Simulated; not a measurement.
# InGaP2: properties at the relaxed cell

An exercise on one series of results from a longer session: the logs are not shown, and one member is left open.

Method: DFT PBE, scalar-relativistic, plane waves, PAW.

1 further run of the same task is left out (set aside as unsound or not needed).

## Starting point

Symmetry: R3m, No. 160, trigonal system. Conventional cell: a = 4.053 Å, b = 4.053 Å, c = 19.936 Å, α = 90.00°, β = 90.00°, γ = 120.00°. Around In (site symmetry 3m) lie 4 P at 2.53 to 2.58 Å. Ga (site symmetry 3m) has 4 P at 2.38 to 2.45 Å as nearest neighbours. P (site symmetry 3m) is surrounded by 1 Ga at 2.38 Å and 3 In at 2.53 Å. P (site symmetry 3m) is surrounded by 3 Ga at 2.45 Å and 1 In at 2.58 Å.

As a file:

```cif
data_structure
_symmetry_space_group_name_H-M 'R3m:H'
_symmetry_Int_Tables_number 160
_cell_length_a 4.0533
_cell_length_b 4.0533
_cell_length_c 19.9360
_cell_angle_alpha 90.000
_cell_angle_beta 90.000
_cell_angle_gamma 120.000
_cell_volume 283.66
loop_
_atom_site_label
_atom_site_type_symbol
_atom_site_symmetry_multiplicity
_atom_site_Wyckoff_symbol
_atom_site_fract_x
_atom_site_fract_y
_atom_site_fract_z
_atom_site_occupancy
In1 In 3 a 0.33333 0.66667 0.16614 1
Ga1 Ga 3 a 0.66667 0.33333 0.33311 1
P1 P 3 a 0.66667 0.33333 0.21384 1
P2 P 3 a 0.33333 0.66667 0.03690 1
```

It goes back to an entry of the Materials Project, which need not be the stable form.

It is the result of an earlier relaxation at this level (volume 23.64 Å³/atom; gap on the mesh: 0.53 eV).

Set-up of the first run:

The input, input.yaml:

```yaml
crystal:
  lattice:
    - [2.026668271, 1.1700974718, 6.6453272052]
    - [-2.026668271, 1.1700974718, 6.6453272052]
    - [0.0, -2.3401949437, 6.6453272052]
  atoms:
    - { symbol: In, position: [0.5005253617, 0.5005253617, 0.5005253617] }
    - { symbol: Ga, position: [0.0002193311, 0.0002193311, 0.0002193311] }
    - { symbol: P, position: [0.1194909211, 0.1194909211, 0.1194909211] }
    - { symbol: P, position: [0.629763386, 0.629763386, 0.629763386] }
basis:
  ecutwfc: 420
kpoints:
  mp_grid: { grid: [12, 12, 12] }
  band_path:
    path:
      - [[0.0, 0.0, 0.0], [-0.5, -0.5, -0.5], [-0.5, -0.1873357, -0.8126643]]
      - [[-0.1873357, 0.1873357, -0.5], [0.0, 0.0, -0.5], [0.0, 0.0, 0.0], [0.0, 0.34366785, -0.34366785]]
      - [[-0.34366785, 0.0, -0.65633215], [-0.5, 0.0, -0.5], [0.0, 0.0, 0.0]]
    npoints: 14
hamiltonian:
  xc: pbe
scf:
  occupations: { method: gaussian, width: 0.02 }
  n_extra_bands: 10
output:
  forces: true
  stress: true
  eigenvalues: true
  populations: true
  dos: { projected: true, de: 0.02, nscf_kmesh: { grid: [18, 18, 18] } }
  bader: true
```

The run is started by

```
$ dft run input.yaml --threads 1 --pin off --max-ram 2560MiB --backend cpu --events-out ev --progress --plain --runs-dir out
```

Among the steps run: Electronic structure at the relaxed geometry; Band edges anywhere in the zone; Eigenvalues a small step from each edge; Volume × 0.97; Point at V/V0 = 1.03; Volume × 0.94; The cell scaled to 1.06 of its volume.

One of the session's tables, all rows but one given; the rest of the session is left out.

It belongs to the step «Equation of state». 

| volume (Å³/atom) | energy above the lowest point (meV/atom) | pressure (GPa) | gap on the mesh (eV) |
| --- | --- | --- | --- |
| 22.220 | 19.6 | 4.69 | 0.83 |
| 22.929 | ? | ? | ? |
| 23.638 | 0.0 | 0.01 | 0.53 |
| 24.347 | 4.1 | -1.81 | 0.39 |
| 25.056 | 15.6 | -3.34 | 0.25 |

Q: Estimate the row for volume (Å³/atom) = 22.929 from the others.

Worked estimate for «energy above the lowest point (meV/atom)». A straight line through the neighbours (22.220, 19.6) and (23.638, 0.0) gives 19.6 + (0.0 − 19.6) × (22.929 − 22.220) / (23.638 − 22.220) = 9.8; a parabola fitted to 3 rows on both sides gives 5.2.

**Answer.** energy above the lowest point (meV/atom): 4.6; pressure (GPa): 2.15; gap on the mesh (eV): 0.68. In «energy above the lowest point (meV/atom)» the line misses by +5.2 and the parabola by +0.6.

Timing: 6 of the runs behind this (inputs of 4 atoms) took 28 s to 4 min of wall time each (median 3 min), on one thread of AMD EPYC 7R43 (Zen 3) or Arm Neoverse V1. Among them: PBE single point, 3 min; PBE fixed-volume relaxation (4 runs), 2.2 to 4 min each. This isn't a like-for-like benchmark. The hosts were shared, and the program was a development build.
